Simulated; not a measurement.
Geometry optimisation: input, command and trajectory.

```yaml
crystal:
  lattice:
    - [0.0, 3.825041423, 3.825041423]
    - [3.825041423, 0.0, 3.825041423]
    - [3.825041423, 3.825041423, 0.0]
  atoms:
    - { symbol: Cs, position: [0.0, 0.0, 0.0] }
    - { symbol: I, position: [0.5, 0.5, 0.5] }
basis:
  ecutwfc: 420
kpoints:
  mp_grid: { grid: [6, 6, 6] }
hamiltonian:
  xc: pbe
scf:
  occupations: { method: gaussian, width: 0.02 }
output:
  forces: true
  stress: true
  eigenvalues: true
relax:
  adjacent_minimum: "off"
  f_tol: 0.01
  max_steps: 60
  cell: { stress_tol: 0.1 }
```

```bash
dft run input.yaml --threads 1 --pin off --max-ram 2560MiB --backend cpu --events-out ev --progress --plain --runs-dir out
```

All numbers below come from DFT PBE, scalar-relativistic, plane waves, PAW.

Of 4 frames 4 are shown, positions in Å and forces in eV/Å; the SCF threshold varies from step to step. Steps run on the plane waves of an earlier cell, with a Pulay correction in the pressure. The basis is chosen afresh for the last frame, the zero of the energies, and at times for earlier ones too; energy and pressure step there, also at an unchanged geometry.

```xyz
2
Lattice="0.0000 3.8250 3.8250 3.8250 0.0000 3.8250 3.8250 3.8250 0.0000" Properties=species:S:1:pos:R:3:forces:R:3 pbc="T T T" step=1 free_energy_over_end_meV_per_atom=10.64 pressure_GPa=0.80
Cs    0.0000    0.0000    0.0000    0.0000    0.0000    0.0000
I     3.8250    3.8250    3.8250    0.0000    0.0000    0.0000
2
Lattice="0.0000 3.8613 3.8613 3.8613 0.0000 3.8613 3.8613 3.8613 0.0000" Properties=species:S:1:pos:R:3:forces:R:3 pbc="T T T" step=2 free_energy_over_end_meV_per_atom=4.28 pressure_GPa=0.48
Cs    0.0000    0.0000    0.0000    0.0000    0.0000    0.0000
I     3.8613    3.8613    3.8613    0.0000    0.0000    0.0000
2
Lattice="0.0000 3.9183 3.9183 3.9183 0.0000 3.9183 3.9183 3.9183 0.0000" Properties=species:S:1:pos:R:3:forces:R:3 pbc="T T T" step=3 free_energy_over_end_meV_per_atom=0.12 pressure_GPa=0.06
Cs    0.0000    0.0000    0.0000    0.0000    0.0000    0.0000
I     3.9183    3.9183    3.9183    0.0000    0.0000    0.0000
2
Lattice="0.0000 3.9183 3.9183 3.9183 0.0000 3.9183 3.9183 3.9183 0.0000" Properties=species:S:1:pos:R:3:forces:R:3 pbc="T T T" step=4 free_energy_over_end_meV_per_atom=0.00 pressure_GPa=0.06
Cs    0.0000    0.0000    0.0000    0.0000    0.0000    0.0000
I     3.9183    3.9183    3.9183    0.0000    0.0000    0.0000
```

It took 7.3 s on 1 thread of Intel(R) Xeon(R) Platinum 8375C CPU @ 2.90GHz (Ice Lake), on a shared host, peak memory 0.52 GiB.